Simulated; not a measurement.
# Gd2Mo2C3 (C2/m): equation of state

One table from this session's results is given with a row withheld; the runs are named, their logs left out.

Program: an electronic-structure code. Level of theory: DFT PBE+U (U_eff = 6 eV on Gd 4f), scalar-relativistic, plane waves, PAW. These are calculated values, not measurements.

3 further runs of the same task are left out: 3 that didn't finish.

## The system as given

The structure is monoclinic, space group C2/m (No. 12). The conventional cell has a = 11.924 Å, b = 3.375 Å, c = 5.785 Å, α = 90.00°, β = 113.49°, γ = 90.00°. Around Gd (site symmetry m) lie 5 C at 2.48 to 2.58 Å. Mo (site symmetry m) has 4 C at 2.07 to 2.16 Å as nearest neighbours. C (site symmetry m) is surrounded by 3 Mo at 2.10 to 2.16 Å and 3 Gd at 2.48 to 2.58 Å. C (site symmetry 2/m) is surrounded by 2 Mo at 2.07 Å and 4 Gd at 2.58 Å.

Structure file:

```
CELL_PARAMETERS angstrom
5.96185 -1.68759 -0.02040
5.96185 1.68759 -0.02040
-2.28746 0.00000 5.31401
ATOMIC_POSITIONS crystal
Gd 0.39137 0.39137 0.17982
Gd 0.60863 0.60863 0.82018
Mo 0.15852 0.15852 0.32433
Mo 0.84148 0.84148 0.67567
C 0.24963 0.24963 0.72961
C 0.75037 0.75037 0.27039
C 0.00000 0.00000 0.00000
```

This cell comes from an earlier session at PBE+U (U_eff = 6 eV on Gd 4f): 15.253 Å³/atom at -0.02 GPa, on a 8×8×6 mesh.

Volume factors to run: 0.980, 1.020, 0.960, 1.040, 1.070.

The first run:

Contents of input.yaml:

```yaml
crystal:
  lattice:
    - [5.9218373861, -1.6762658826, -0.02026273]
    - [5.9218373861, 1.6762658826, -0.02026273]
    - [-2.2721103278, 0.0, 5.278342863]
  atoms:
    - { symbol: Gd, position: [0.3913676235, 0.3913676235, 0.1798239026], spin: 7.64 }
    - { symbol: Gd, position: [0.6086323765, 0.6086323765, 0.8201760974], spin: 7.64 }
    - { symbol: Mo, position: [0.1585233366, 0.1585233366, 0.3243334197] }
    - { symbol: Mo, position: [0.8414766634, 0.8414766634, 0.6756665803] }
    - { symbol: C, position: [0.2496322319, 0.2496322319, 0.7296116842] }
    - { symbol: C, position: [0.7503677681, 0.7503677681, 0.2703883158] }
    - { symbol: C, position: [0.0, 0.0, 0.0] }
basis:
  ecutwfc: 420
  ecutrho_ratio: 4
kpoints:
  mp_grid: { grid: [8, 8, 6] }
hamiltonian:
  xc: pbe
  hubbard:
    sites:
      - { species: Gd, l: f, u_eff: 6.0, starting_ns: start.occupation_matrices }
    ns_hold: { iters: 6 }
scf:
  occupations: { method: gaussian, width: 0.05 }
  lower_state_search: "off"
output:
  forces: true
  stress: true
  eigenvalues: true
  populations: true
magnetization:
  spin_polarized: true
relax:
  f_tol: 0.01
  max_steps: 40
  cell: { stress_tol: 0.1, fix: [volume] }
```

The open shells start from the occupation matrices of the run at the neighbouring geometry (file start.occupation_matrices).

Started as:

```bash
dft run input.yaml --threads 4 --pin off --max-ram 8192MiB --backend cpu --events-out ev --progress --plain --runs-dir out
```

Steps of the session up to this table: Scaling the volume by 0.980; Scaling the volume by 1.020; At 0.960 of the relaxed volume; Scaling the volume by 1.040; At 1.070 of the relaxed volume.

One table of the session follows, with a row left open; its other results are not shown here.

It belongs to the step «Energy and pressure against volume». 

| volume (Å³/atom) | energy (meV/atom) | pressure (GPa) | moment of atom 1 (μB) |
| --- | --- | --- | --- |
| 14.643 | 12.09 | 6.61 | 6.93 |
| 14.948 | 2.89 | 3.12 | 6.94 |
| 15.253 | 0.00 | -0.02 | 6.94 |
| 15.558 | 2.75 | -2.81 | 6.95 |
| 15.863 | ? | ? | ? |
| 16.321 | 30.52 | -8.59 | 6.96 |

Q: Estimate the row for volume (Å³/atom) = 15.863 from the others.

Worked estimate for «energy (meV/atom)». A straight line through the neighbours (15.558, 2.75) and (16.321, 30.52) gives 2.75 + (30.52 − 2.75) × (15.863 − 15.558) / (16.321 − 15.558) = 13.85; a parabola fitted to 3 rows on both sides gives 10.27.

The run gave: energy (meV/atom): 10.54; pressure (GPa): -5.32; moment of atom 1 (μB): 6.95. In «energy (meV/atom)» the line misses by +3.31 and the parabola by -0.27.

Limits of these values: Warnings in the runs' records: filled band counts differ across k points, stability check not made.

Run times: 6 of the runs behind this (inputs of 7 atoms) took 2.6 to 4.1 min of wall time each (median 3.7 min), on 4 threads of Arm Neoverse V1. The hosts were shared, and the program was a development build.
